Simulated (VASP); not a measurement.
The system is TaSe2.

```
Ta Se
1.0
     3.50985    0.00000    0.00000
    -1.75492    3.03962    0.00000
     0.00000    0.00000    6.59960
Ta Se
1 2
Direct
  0.00000 0.00000 0.00000
  0.33333 0.66667 0.24661
  0.66667 0.33333 0.75339
```

The cell is a database's computed one.

* Program: VASP 6.6.1
* Task: relaxation of cell and atoms
* Functional: vdW-DF
* Potentials or basis: VASP PAW PBE potentials, release 64 (Ta_pv, Se)
* Cutoff: 600 eV
* k mesh: 9 × 9 × 4
* Occupations: fermi-dirac, width 0.05 eV
* Spin: no spin polarisation

At the start: pressure 5.4 GPa; volume 23.47 Å³/atom.

**Question.** Where does the relaxation end?

**Answer.** Over 9 steps the energy falls by 20.5 meV/atom and the volume is 24.59 Å³/atom (+4.8 %); space group P-3m1 (No. 164, to 0.05 Å).

Step by step:
| step | energy change (eV) | largest force (eV/Å) | pressure (GPa) | volume (Å³) |
| --- | --- | --- | --- | --- |
| 1 | 0.0000 | 0.7475 | 5.42 | 70.41 |
| 2 | 0.0820 | 1.1222 | -6.48 | 78.81 |
| 3 | -0.0605 | 0.0742 | -0.01 | 73.56 |
| 4 | -0.0605 | 0.0594 | 0.08 | 73.49 |
| 5 | -0.0605 | 0.0447 | 0.17 | 73.43 |
| 6 | -0.0614 | 0.0161 | 0.13 | 73.59 |
| 7 | -0.0616 | 0.0058 | 0.09 | 73.72 |
| 8 | -0.0615 | 0.0252 | -0.10 | 73.87 |
| 9 | -0.0616 | 0.0068 | 0.00 | 73.78 |

Final structure:
```
CELL_PARAMETERS angstrom
3.57216 0.00000 0.00000
-1.78608 3.09358 0.00000
0.00000 0.00000 6.67656
ATOMIC_POSITIONS crystal
Ta 0.00000 0.00000 0.00000
Se 0.33333 0.66667 0.24817
Se 0.66667 0.33333 0.75183
```

Caveat: the PAW data sets were made with another functional, which shifts forces and pressure a little.

Cost: the vdW-DF cell relaxation behind this (3 atoms in its input) took 5.9 min (wall time) on one MPI rank of Intel Xeon 6975P-C (Granite Rapids). The command was `mpirun -np 1 vasp_std > vasp.out`. The host was shared with other jobs, which can slow a run.
